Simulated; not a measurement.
**Sb: the effect of functional**

The system is Sb.

```
Sb
1.0
     0.00000    2.32284    2.32284
     2.32284    0.00000    2.32284
     2.32284    2.32284    0.00000
Sb
1
Direct
  0.00000 0.00000 0.00000
```

This isn't the form of Sb at room conditions, which is rhombohedral.

The cell isn't the ideal one: volume scaled by 0.94.

Alike in all runs:

| Quantity | Value |
| --- | --- |
| Program | unnamed code |
| Task | single point |
| Potentials or basis | all-electron LAPW, scalar-relativistic |
| Basis error allowed | 0.001 eV/atom |
| k mesh | 10 × 10 × 10 |
| Occupations | fermi-dirac, width 0.05 eV |
| Spin | no spin polarisation |

| functional | cutoff | pressure (GPa) |
| --- | --- | --- |
| LDA | 166 eV (chosen from the basis error) | 1.7 |
| PBEsol | 166 eV (chosen from the basis error) | ? |
| r2SCAN | 165 eV (chosen from the basis error) | 5.6 |

What does the run with functional PBEsol give?

Pressure 2.9 GPa.

Wall time of the runs: PBEsol single point, 3 s; LDA single point, 3.5 s; r2SCAN single point, 4.4 s. They ran on one thread of Arm Neoverse V1. This isn't a like-for-like benchmark. The hosts were shared, and the program was a development build.
